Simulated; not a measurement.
# Density of states of GaSb

```cif
data_structure
_symmetry_space_group_name_H-M 'F-43m'
_symmetry_Int_Tables_number 216
_cell_length_a 6.1180
_cell_length_b 6.1180
_cell_length_c 6.1180
_cell_angle_alpha 90.000
_cell_angle_beta 90.000
_cell_angle_gamma 90.000
_cell_volume 229.00
loop_
_atom_site_label
_atom_site_type_symbol
_atom_site_symmetry_multiplicity
_atom_site_Wyckoff_symbol
_atom_site_fract_x
_atom_site_fract_y
_atom_site_fract_z
_atom_site_occupancy
Ga1 Ga 4 a 0.00000 0.00000 0.00000 1
Sb1 Sb 4 c 0.25000 0.25000 0.25000 1
```

The runs use the primitive cell with vectors (0.000, 3.059, 3.059), (3.059, 0.000, 3.059), (3.059, 3.059, 0.000) Å, to which the k mesh refers.

The cell is COD entry 9008847, as deposited and not checked against the literature; nothing was relaxed. It differs from other determinations.

No spin–orbit coupling, which matters for the heavy atoms here.

Computed with DFT, PBE, all-electron LAPW, scalar-relativistic.

Sampling and basis: a Γ-centred 12×12×12 k mesh, Fermi–Dirac smearing of 0.08 eV, basis error target 1 meV/atom, no spin polarisation.

States per eV and cell, averaged over 0.6 eV, from -9.4 to 2.4 eV, with energies (bin centres) from the valence-band top; empty bins are left out. The partial columns, the largest 4 alone, are projections on Löwdin-orthogonalised atomic shells (those that the program's projection atoms carry: the occupied ones and, for some elements, an empty d or f shell; other empty shells have no column), summed over atoms of an element. Weights on diffuse s and p shells depend on that basis and aren't pure angular character.

| E (eV) | total | Sb 5p | Ga 4p | Ga 4s | Sb 5s |
| --- | --- | --- | --- | --- | --- |
| -9.2 | 1.15 | 0.03 | 0.27 | 0.08 | 0.75 |
| -6.8 | 0.31 | 0.13 | 0.00 | 0.17 | 0.01 |
| -6.2 | 1.43 | 0.56 | 0.12 | 0.62 | 0.10 |
| -5.6 | 0.61 | 0.24 | 0.07 | 0.23 | 0.08 |
| -5.0 | 0.36 | 0.14 | 0.04 | 0.12 | 0.06 |
| -4.4 | 0.24 | 0.09 | 0.03 | 0.07 | 0.04 |
| -3.8 | 0.26 | 0.12 | 0.06 | 0.05 | 0.03 |
| -3.2 | 1.36 | 0.76 | 0.50 | 0.06 | 0.03 |
| -2.6 | 1.55 | 0.88 | 0.57 | 0.06 | 0.03 |
| -2.0 | 1.63 | 0.96 | 0.58 | 0.04 | 0.02 |
| -1.4 | 1.43 | 0.90 | 0.48 | 0.02 | 0.01 |
| -0.8 | 0.66 | 0.44 | 0.20 | 0.01 | 0.00 |
| -0.2 | 0.16 | 0.12 | 0.04 | 0.00 | 0.00 |
| 0.4 | 0.01 | 0.00 | 0.00 | 0.00 | 0.00 |
| 1.0 | 0.35 | 0.11 | 0.07 | 0.10 | 0.05 |
| 1.6 | 1.58 | 0.54 | 0.39 | 0.38 | 0.16 |
| 2.2 | 1.30 | 0.43 | 0.35 | 0.27 | 0.12 |

(1) Which of the resolved shells contributes most in the top eV of the valence band?

Results:

(1) Sb 5p, with 69 % of all states there; Ga 4p follows with 28 %.

Run time: the run behind this (2 atoms in its input) took 41 s (wall time) on one thread of Arm Neoverse V2, with a peak memory of 0.42 GiB. Command: `dft run input.yaml --threads 1 --pin off --max-ram 2048MiB --backend cpu --events-out ev --progress --plain --runs-dir out`. The host was shared with other jobs. The program was a development build.
